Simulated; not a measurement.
# Self-consistent run of IrO2

Aim: a converged single point of IrO2 at the given geometry. System: IrO₂, its deposited structure (space group P4_2/mnm); the cell holds 6 atoms. Source: COD entry 1548817, which need not be the ambient phase.

A COD entry behind a cell of this session may itself be a prediction, so a difference from it is no test against experiment.

Method: DFT LDA+U, PAW, plane waves, scalar-relativistic.

### 1 The starting structure

It takes space group P4_2/mnm (No. 136, tetragonal). Conventional cell: a = 4.505 Å, b = 4.505 Å, c = 3.159 Å, α = 90.00°, β = 90.00°, γ = 90.00°. Ir (site symmetry mmm) has 6 O at 1.96 to 2.00 Å as nearest neighbours. O (site symmetry m2m) is surrounded by 3 Ir at 1.96 to 2.00 Å.

As a file:

```
CELL_PARAMETERS angstrom
4.50510 0.00000 0.00000
0.00000 4.50510 0.00000
0.00000 0.00000 3.15860
ATOMIC_POSITIONS crystal
Ir 0.00000 0.00000 0.00000
Ir 0.50000 0.50000 0.50000
O 0.30770 0.30770 0.00000
O 0.19230 0.80770 0.50000
O 0.69230 0.69230 0.00000
O 0.80770 0.19230 0.50000
```

Atoms are counted from 1 in the order of input.yaml (O6 and so on).

The search for lower states is off throughout, and inputs that name a mixer don't switch to direct minimisation unless they say so. Spin is collinear, with starting moments Ir1 1.00, Ir2 1.00 μB. β is the mixing step of the charge; the magnetisation has a step of its own, which the program sets unless it is named.

### 2 The run

The input, input.yaml:

```yaml
crystal:
  lattice:
    - [4.5051, 0.0, 0.0]
    - [0.0, 4.5051, 0.0]
    - [0.0, 0.0, 3.1586]
  atoms:
    - { symbol: Ir, position: [0.0, 0.0, 0.0], spin: 1.0 }
    - { symbol: Ir, position: [0.5, 0.5, 0.5], spin: 1.0 }
    - { symbol: O, position: [0.3077, 0.3077, 0.0] }
    - { symbol: O, position: [0.1923, 0.8077, 0.5] }
    - { symbol: O, position: [0.6923, 0.6923, 0.0] }
    - { symbol: O, position: [0.8077, 0.1923, 0.5] }
magnetization:
  spin_polarized: true
hamiltonian:
  xc: lda
  pseudopotentials: { kind: paw }
  hubbard: { sites: [{ species: Ir, l: d, u_eff: 2.9 }] }
basis:
  ecutwfc: 420
kpoints:
  mp_grid: { grid: [4, 4, 6] }
scf:
  occupations: { method: fermi_dirac, width: 0.1 }
  lower_state_search: "off"
  n_extra_bands: 0
  max_iter: 80
output:
  forces: true
  stress: true
```

Launch:

```bash
dft run input.yaml --threads 2 --pin off --max-ram 5120MiB --backend cpu --events-out ev --progress --plain --runs-dir out
```

What it wrote:

```text
Error: inconsistent input (scf.n_extra_bands): n_bands = 29 cannot host the net starting moment |Σ_I m_I| = 2.0000 μB: with N_el = 58 the majority spin channel must hold (N_el + |M|)/2 = 30.0000 electrons at no more than one per band — at least 30 bands (29 bands cap the reachable moment at 2·n_bands − N_el = 0.0000 μB); raise scf.n_extra_bands until at least 30 bands are solved (omitted, it auto-derives to 36)
```

Wall time 0.14 s (2 threads of Arm Neoverse V2, shared host); peak memory 0.084 GiB.

### 3 What went wrong

The input was refused before the first iteration. Its message: inconsistent input (scf.n_extra_bands): n_bands = 29 cannot host the net starting moment |Σ_I m_I| = 2.0000 μB: with N_el = 58 the majority spin channel must hold (N_el + |M|)/2 = 30.0000 electrons at no more than one per band — at least 30 bands (29 bands cap the reachable moment at 2·n_bands − N_el = 0.0000 μB) [...]

Each of these is now tried alone: 12 bands beyond the filled ones; back to the default settings.

### 4 12 bands beyond the filled ones

input.yaml, as its differences from that of step 2:

```diff
@@ -25,3 +25,3 @@
   lower_state_search: "off"
-  n_extra_bands: 0
+  n_extra_bands: 12
   max_iter: 80
```

Launch:

```bash
dft run input.yaml --threads 2 --pin off --max-ram 5120MiB --backend cpu --events-out ev --progress --plain --runs-dir out
```

What it wrote, shortened:

```text
Ir: projections on atomic orbitals take those of the free atom [Kr 4d10 4f14] 5s2 5p6 5d7 6s2, of charge +0.00 (hamiltonian.pseudopotentials.projection_atoms); the dataset's partial waves leave at most 8.4e-5 of an orbital's norm unspanned inside its sphere
O: projections on atomic orbitals take those of the free atom [He] 2s2 2p4, of charge +0.00 (hamiltonian.pseudopotentials.projection_atoms); the dataset's partial waves leave at most 1.9e-8 of an orbital's norm unspanned inside its sphere
scf.n_extra_bands = 12 over 29 filled bands (N_el = 58.0): the run solves 41 bands
[...]
Pseudopotentials: kind: paw
Pseudopotential: Ir, paw, valence charge 17, recommended cutoff 420 eV (normal), Ir.paw
Pseudopotential: O, paw, valence charge 6, recommended cutoff 420 eV (normal), O.paw
Functional definition: SPW92
[...]
Crystal: 6 atoms, lattice volume = 64.107 Å³
Basis set: ecut = 420 eV, 1243 PW (Γ)
Bands: 41, of which v1, the nominal top of the filled ones, is band 29 counted from 1 (28 counted from 0)
[...]
WARN: the starting moments were not kept: the SCF closed with an absolute magnetisation of 1.3e-6 μB, where they sum to 2 μB in size (2 sites). That is at most 0.1 of that sum. Measured as dr2_m measures the in/out step, that magnetisation stands 3.8e-13 eV from none, at or under the [...]
Spin contamination: 0.0000 ħ² per cell (⟨S²⟩ above its minimum at these occupations)
Per-site moments (μB) at R_I (Å): [(1.6485128527513814e-7, 0.808669162973484), (1.6485128521285207e-7, 0.808669162973484), (-1.6476161285112766e-8, 0.808669162973484), (-1.6476161315305275e-8, 0.808669162973484), (-1.6476161201580974e-8, 0.808669162973484), (-1.647616123499156e-8, [...]
Free energy (F): -25538.722447 eV
[...]
E sigma→0 (E₀):  -25538.674324 eV
Entropy (-TS):   -0.096246 eV (-16.041 meV/atom)
Fermi energy:    13.593786 eV
[...]
--- Forces (eV/Å), atoms counted from 1 ---
  atom   1  Ir     0.00000000    -0.00000000     0.00000000
  atom   2  Ir     0.00000000     0.00000000     0.00000000
  atom   3  O      0.10247531     0.10247531     0.00000000
  atom   4  O     -0.10247531     0.10247531     0.00000000
  atom   5  O     -0.10247531    -0.10247531     0.00000000
  atom   6  O      0.10247531    -0.10247531     0.00000000
[...]
--- Stress (GPa, compression-positive) ---
       -9.312843       0.000000       0.000000
        0.000000      -9.312843       0.000000
        0.000000       0.000000     -11.941718
  P = ⅓ Tr σ = -10.1891 GPa (-101.891 kbar)
Occupation matrices written to <dir>
```

Wall time 5.8 s (2 threads of Arm Neoverse V2, shared host); peak memory 0.41 GiB.

Converged in 17 iterations, non-magnetic, no gap on the k-mesh.

### 5 Back to the default settings

input.yaml, as its differences from that of step 2:

```diff
@@ -25,4 +25,2 @@
   lower_state_search: "off"
-  n_extra_bands: 0
-  max_iter: 80
 output:
@@ -30 +28,5 @@
   stress: true
+  write_density: true
+  write_potential: true
+  elf: true
+  volumetric_format: npy
```

Launch:

```bash
dft run input.yaml --threads 2 --pin off --max-ram 5120MiB --backend cpu --events-out ev --progress --plain --runs-dir out
```

Its history (converged in 17 iterations):

| iteration | Harris–Foulkes energy + 25538 (eV) | largest residual (eV) | M (μB) | ∫|m| (μB) |
| --- | --- | --- | --- | --- |
| 1 | 0.4007 | 3.14e+00 | 0.81 | 0.94 |
| 2 | 0.0879 | 9.66e-01 | 0.76 | 0.86 |
| 3 | -0.1930 | 2.23e-01 | 0.71 | 0.78 |
| 4 | -0.4097 | 9.56e-02 | 0.64 | 0.70 |
| 5 | -0.5457 | 5.78e-02 | 0.59 | 0.63 |
| 6 | -0.6197 | 3.59e-02 | 0.54 | 0.57 |
| 7 | -0.6604 | 2.26e-02 | 0.50 | 0.52 |
| 8 | -0.6836 | 1.49e-02 | 0.46 | 0.48 |
| 10 | -0.7179 | 1.70e-03 | 0.26 | 0.27 |
| 11 | -0.7210 | 6.33e-04 | 0.15 | 0.16 |
| 12 | -0.7223 | 2.03e-04 | 0.05 | 0.05 |
| 13 | -0.7224 | 3.37e-05 | 0.01 | 0.01 |
| 15 | -0.7224 | 1.50e-08 | 0.00 | 0.00 |
| 16 | -0.7224 | 2.17e-09 | 0.00 | 0.00 |
| 17 | -0.7224 | 3.34e-10 | 0.00 | 0.00 |

It took 6.5 s on 2 threads of Arm Neoverse V2, shared host; peak memory 0.41 GiB.

This works: 17 iterations, non-magnetic, no gap on the k-mesh. Against step 4: the same free energy.

### 6 All tries on one scale

Decimal logarithm of the largest residual (eV) by iteration, counted through all cycles of a run:

```
iteration  step 4  step 5
        1     0.5     0.5
        2     0.0     0.0
        3    -0.7    -0.7
        4    -1.0    -1.0
        5    -1.2    -1.2
        7    -1.6    -1.6
        8    -1.8    -1.8
       10    -2.8    -2.8
       11    -3.2    -3.2
       13    -4.5    -4.5
       14    -6.2    -6.3
       16    -8.7    -8.7
       17    -9.5    -9.5
```

### 7 Outcome

| quantity | value |
| --- | --- |
| first try | input refused |
| step 4: 12 bands beyond the filled ones | converged in 17 iterations |
| step 5: the default settings | converged in 17 iterations |
| state reached in step 4 | non-magnetic, no gap on the k-mesh |
| largest force there | 0.145 eV/Å |

2 of 2 changes make it converge; “12 bands beyond the filled ones” does so in 17 iterations, and none in fewer.
